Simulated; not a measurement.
## Two runs on YAs

The cell is COD entry 9008767, as deposited and not checked against the literature; nothing was relaxed. The listed cell was then made from it by scaling, straining or moving an atom.

First run: DFT, PBE, PAW with the program's default frozen-core files, scalar-relativistic.

Command: `dft run input.yaml --threads 1 --pin off --max-ram 2048MiB --backend cpu --events-out ev --progress --plain --runs-dir out` The run took about 4.7 s on 1 thread of a shared machine.

```yaml
crystal:
  lattice:
    - [0.0, 2.9404346603, 2.9404346603]
    - [2.9404346603, 0.0, 2.9404346603]
    - [2.9404346603, 2.9404346603, 0.0]
  atoms:
    - { symbol: "Y", position: [0.0, 0.0, 0.0] }
    - { symbol: As, position: [0.5, 0.5, 0.5] }
kpoints:
  mp_grid: { grid: [12, 12, 12] }
scf:
  occupations: { method: fermi_dirac, width: 0.05 }
hamiltonian:
  xc: pbe
  pseudopotentials: { kind: paw }
output:
  forces: true
  stress: true
  eigenvalues: true
  efg: { contact_densities: true }
  write_density: true
  write_potential: true
  elf: true
  volumetric_format: npy
```

Result: converged; pressure -2.06 GPa; no gap on the k mesh; 6 SCF iterations.

The input is then changed:

```diff
@@ -10,5 +10,6 @@
   mp_grid: { grid: [12, 12, 12] }
 scf:
-  occupations: { method: fermi_dirac, width: 0.05 }
+  occupations: { method: methfessel_paxton, width: 0.025 }
+  eigensolver: { kind: davidson }
 hamiltonian:
   xc: pbe
@@ -19,7 +20,5 @@
   eigenvalues: true
   efg: { contact_densities: true }
-  write_density: true
-  write_potential: true
-  elf: true
-  volumetric_format: npy
+basis:
+  precision: f64
```

Q: Predict the outcome of the changed run.

A: It converged; energy at zero smearing +0.1 meV/atom from the first run; pressure -2.05 GPa; no gap on the k mesh; 5 SCF iterations.

The results part of its log:

```
the search or the solves at the SCF's close seem to have found levels that the self-consistency loop had missed (the run counts 1). By its estimate they hold under 1e-12 electrons; where the run keeps them, the occupations were computed again with them
SCF 1 converged in 5 iterations: F = -8707.935416 eV  dr2 = 8.76e-9
  Residual-converged pass: ⟨swp⟩=3.3  Hψ=2396  notcnv=0  max |occ|·‖R‖ = 6.5e-6 eV (tolerance 6.7e-6 eV)  dr2=7.48e-9  dr2_onsite=2.70e-9  max |Δocc| = 9.4e-10
  greatest PAW one-centre occupation: 0.999 electrons in one spin orbital (limit 2), on the As atom at site 1 (counted from 0), in its partial waves of l = 2
SCF converged after 5 iterations
Stability not checked: this state was not tested for a lower state beside it, because cold or Methfessel-Paxton smearing, or corrected tetrahedra, fill the levels in a way that the test cannot read (fill_not_monotonic; see scf.lower_state_search)
Free energy (F): -8707.935416 eV
Harris-Foulkes:  -8707.935416 eV  (|F-HF|=2.70e-9)
Internal energy: -8707.935473 eV  (E = F + TS)
E sigma→0 (E₀):  -8707.935430 eV
Entropy (-TS):   0.000058 eV (0.029 meV/atom)
Fermi energy:    10.161650 eV
Step filling:    the computed levels leave a gap of 0.0631 eV = 2.5 smearing widths at the electron count; against every level under it full and every level over it empty, smearing changes F+E_penalty+E_count by +0.015 meV and its σ→0 estimate by +8.40e-4 meV
--- Per-component energies (eV) ---
  E_band       = -333.913701
  E_kinetic    = 408.280271
  E_local      = -2376.814810  (includes V_loc(G=0)·N_el)
  E_nonlocal   = -621.290360
  E_hartree    = 1178.497131
  E_xc         = -253.599439
  E_vxc        = -279.767115  (∫ρ·V_xc dr)
  E_paw        = -4660.593702  (= ΣΔE_a)
  E_vpaw       = 178.682910  (= ΣTr[D̂ρ^β])
  E_aug_tail   = 0.000011  (compensation charges beyond the density's cutoff)
  E_ewald      = -2382.414576
  E_smearing   = 0.000058  (= −TS)
  E_closure    = -0.000000  (closes the sum)
  Σ components = -8707.935416   (vs F -8707.935416, Δ=0.00e0)
--- Forces (eV/Å), atoms counted from 1 ---
  atom   1  Y     -0.00000000     0.00000000     0.00000000
  atom   2  As     0.00000000    -0.00000000    -0.00000000
  max |Σ_I F_I| component: 1.71e-30 eV/Å
--- Stress (GPa, compression-positive) ---
       -2.045307      -0.000000       0.000000
       -0.000000      -2.045307      -0.000000
        0.000000      -0.000000      -2.045307
  P = ⅓ Tr σ = -2.0453 GPa (-20.453 kbar)
--- PAW observables at the nuclei: V_zz in 10²¹ V/m², potentials from the cell's mean, atoms counted from 1 ---
  atom   1  Y  V_zz =    +0.000000   η = 0.0000   by run symmetry: forbidden
            electrostatic potential = -5714.850938 V   contact ρ = 443889.155594 e/Å³
  atom   2  As V_zz =    -0.000000   η = 0.0000   by run symmetry: forbidden
            electrostatic potential = -4517.254293 V   contact ρ = 235489.424471 e/Å³
--- Band table (eV; the first three rows and the last of 72) ---
  k-point 0: bands = ["-32.4648", "-24.2935", "-24.2935", "-24.2805", "-24.2805", "-24.2805", "-12.3979", "-12.3979", "-12.3979", "-0.7197", "10.5376", "10.5376", "10.5376", "11.4976", "11.4976", "11.4976"]
  k-point 1: bands = ["-32.4641", "-24.2936", "-24.2936", "-24.2805", "-24.2805", "-24.2805", "-12.4100", "-12.3987", "-12.3987", "-0.6487", "9.8317", "10.1279", "10.1279", "11.6455", "11.6455", "11.7350"]
  k-point 2: bands = ["-32.4622", "-24.2937", "-24.2937", "-24.2805", "-24.2804", "-24.2804", "-12.4427", "-12.4008", "-12.4008", "-0.4468", "8.7093", "9.4858", "9.4858", "11.9210", "11.9409", "11.9409"]
  k-point 71: bands = ["-32.4517", "-24.2937", "-24.2923", "-24.2802", "-24.2802", "-24.2794", "-12.4955", "-12.4955", "-12.4579", "0.3968", "7.7619", "7.7619", "7.8509", "12.7901", "12.7901", "13.7283"]
```
